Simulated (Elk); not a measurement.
Where the states of GdAg lie

```yaml
crystal:
  lattice:
    - [3.65400, 0.00000, 0.00000]
    - [0.00000, 3.65400, 0.00000]
    - [0.00000, 0.00000, 3.65400]
  atoms:
    - { symbol: Gd, position: [0.00000, 0.00000, 0.00000] }
    - { symbol: Ag, position: [0.50000, 0.50000, 0.50000] }
```

Structure from Materials Project entry mp-542779 (possibly hypothetical), not relaxed further.

Semilocal functionals without a Hubbard term describe localised f shells poorly; where the shell is localised, the real material differs.

Runs of this kind can end on a higher state of the open shell or of the magnetic order, so this needn't be the ground state of the method.

No spin–orbit coupling, which matters for the heavy atoms here.

Theory: DFT, PBE, all-electron APW+lo, Dirac cores, scalar-relativistic bands (Elk 11.2.3 with local patches).

The runs use a Γ-centred 8×8×8 k mesh, Fermi–Dirac smearing of 0.0544 eV, R·Kmax = 8 on the mean sphere radius, lmax = 10, spin-polarised from start moments Gd1 up, ending with a cell moment of 7.03 μB; no run of a second program bears this one out, and levels, gaps and moments can depend on Elk's basis and start.

States per eV and cell, averaged over 0.6 eV, from -5.5 to 3.5 eV, with energies (bin centres) from the Fermi level; empty bins are left out. The partial columns, the largest 4 alone, are parts inside the muffin-tin spheres by angular momentum, or the part between the spheres (interstitial), summed over atoms of an element and both spins.

```json
{"E (eV)": "-5.3", "spin-up": "4.24", "spin-down": "2.93", "Gd f": "0.63", "Ag d": "5.31", "interstitial": "0.89", "Gd d": "0.11"}
{"E (eV)": "-4.8", "spin-up": "13.40", "spin-down": "5.37", "Gd f": "9.13", "Ag d": "8.35", "interstitial": "0.96", "Gd d": "0.12"}
{"E (eV)": "-4.2", "spin-up": "3.40", "spin-down": "0.64", "Gd f": "2.24", "Ag d": "1.46", "interstitial": "0.22", "Gd d": "0.01"}
{"E (eV)": "-3.6", "spin-up": "0.30", "spin-down": "0.23", "Gd f": "0.02", "Ag d": "0.09", "interstitial": "0.22", "Gd d": "0.02"}
{"E (eV)": "-3.0", "spin-up": "0.46", "spin-down": "0.35", "Gd f": "0.01", "Ag d": "0.10", "interstitial": "0.36", "Gd d": "0.06"}
{"E (eV)": "-2.4", "spin-up": "0.54", "spin-down": "0.61", "Gd f": "0.01", "Ag d": "0.15", "interstitial": "0.46", "Gd d": "0.15"}
{"E (eV)": "-1.9", "spin-up": "0.18", "spin-down": "0.25", "Gd f": "0.01", "Ag d": "0.04", "interstitial": "0.18", "Gd d": "0.07"}
{"E (eV)": "-1.3", "spin-up": "0.40", "spin-down": "0.18", "Gd f": "0.01", "Ag d": "0.04", "interstitial": "0.28", "Gd d": "0.11"}
{"E (eV)": "-0.7", "spin-up": "0.84", "spin-down": "0.72", "Gd f": "0.12", "Ag d": "0.09", "interstitial": "0.69", "Gd d": "0.32"}
{"E (eV)": "-0.1", "spin-up": "0.83", "spin-down": "3.46", "Gd f": "2.74", "Ag d": "0.12", "interstitial": "0.72", "Gd d": "0.43"}
{"E (eV)": "0.5", "spin-up": "1.18", "spin-down": "9.32", "Gd f": "8.61", "Ag d": "0.14", "interstitial": "0.85", "Gd d": "0.64"}
{"E (eV)": "1.0", "spin-up": "0.62", "spin-down": "1.48", "Gd f": "0.29", "Ag d": "0.10", "interstitial": "0.75", "Gd d": "0.75"}
{"E (eV)": "1.6", "spin-up": "0.89", "spin-down": "0.47", "Gd f": "0.04", "Ag d": "0.06", "interstitial": "0.50", "Gd d": "0.62"}
{"E (eV)": "2.2", "spin-up": "0.91", "spin-down": "0.93", "Gd f": "0.05", "Ag d": "0.07", "interstitial": "0.63", "Gd d": "0.91"}
{"E (eV)": "2.8", "spin-up": "0.76", "spin-down": "0.85", "Gd f": "0.04", "Ag d": "0.08", "interstitial": "0.52", "Gd d": "0.79"}
{"E (eV)": "3.3", "spin-up": "1.28", "spin-down": "0.86", "Gd f": "0.04", "Ag d": "0.13", "interstitial": "0.62", "Gd d": "1.13"}
```

Q: Which of the resolved shells contributes most within 0.3 eV of the Fermi level?

A: Gd f, with 78 % of all states there; Gd d follows with 7 %.

Q: Where is the centre of the filled Gd f states between -15 eV and the top of the filled states?

A: -4.50 eV from the Fermi level.

The Elk run behind this (2 atoms in its input) needed 3.2 min of wall time on one thread of Arm Neoverse V1. Command: `OMP_NUM_THREADS=1 elk`. The host was shared with other jobs, which can slow a run.
